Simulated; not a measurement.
The cell is a 5-atom cell of LaGaO3 (Pm-3m) from a materials database; cell and atoms were relaxed with r2SCAN. Space group Pm-3m (No. 221), cubic; a = 3.878 Å in the conventional setting, 11.67 Å³ an atom. Around La lie 12 O at 2.74 Å; around Ga lie 6 O at 1.94 Å; around O lie 2 Ga at 1.94 Å and 4 La at 2.74 Å.

```cif
data_structure
_symmetry_space_group_name_H-M 'Pm-3m'
_symmetry_Int_Tables_number 221
_cell_length_a 3.8782
_cell_length_b 3.8782
_cell_length_c 3.8782
_cell_angle_alpha 90.000
_cell_angle_beta 90.000
_cell_angle_gamma 90.000
_cell_volume 58.33
loop_
_atom_site_label
_atom_site_type_symbol
_atom_site_symmetry_multiplicity
_atom_site_Wyckoff_symbol
_atom_site_fract_x
_atom_site_fract_y
_atom_site_fract_z
_atom_site_occupancy
La1 La 1 b 0.50000 0.50000 0.50000 1
Ga1 Ga 1 a 0.00000 0.00000 0.00000 1
O1 O 3 d 0.00000 0.50000 0.00000 1
```

3 runs of the program on this cell differ in the functional (and in the settings that go with it). Levels are in eV from each run's valence top; v1 is the last filled band, c1 the first empty one.

Run A, mean stress 0.0 GPa (compression positive):
```tsv
point	v2	v1	c1	c2
Γ	-0.24	-0.24	3.89	3.89
X	-1.11	-1.11	4.56	4.74
M	-0.05	-0.03	4.57	4.57
R	0.00	0.00	4.70	4.70
```

Run B, mean stress +2.3 GPa (compression positive):
```tsv
point	v2	v1	c1	c2
Γ	-0.26	-0.26	12.87	12.87
X	-1.35	-1.35	15.83	16.09
M	-0.11	-0.10	16.53	16.71
R	0.00	0.00	15.20	15.20
```

Run C, mean stress -7.5 GPa (compression positive):
```tsv
point	v2	v1	c1	c2
Γ	-0.24	-0.24	3.34	3.34
X	-1.11	-1.11	3.91	4.08
M	-0.08	-0.02	3.93	3.93
R	0.00	0.00	4.06	4.06
```

**Question.** Match the runs to LDA, r2SCAN, Hartree-Fock.

**Answer.** A is r2SCAN, B is Hartree-Fock, C is LDA. In order of the gap: LDA 3.34, r2SCAN 3.89, Hartree-Fock 12.87 eV. The stress vanishes for r2SCAN, which relaxed the cell.

No spin polarisation and no zero-point or thermal motion.

Spin-orbit coupling is left out.

The stress of a hybrid is loosely converged in these runs.

The meshes of the hybrids are coarse, so their gaps aren't converged to the digits shown.

Cost: 6 timed runs behind this (inputs of 5 atoms) took 1.1 to 32 s of wall time each (median 2 s), on 4 threads of Arm Neoverse V1. Of these: LDA single point, 1.1 s; r2SCAN single point, 2.1 s; r2SCAN relaxation, 5.8 s. Launch command: `dft run input.yaml --threads 4 --pin off --max-ram 5529MiB --backend cpu --events-out ev --progress --plain --runs-dir out`. This isn't a like-for-like benchmark. The hosts were shared with other jobs. The program was a development build.
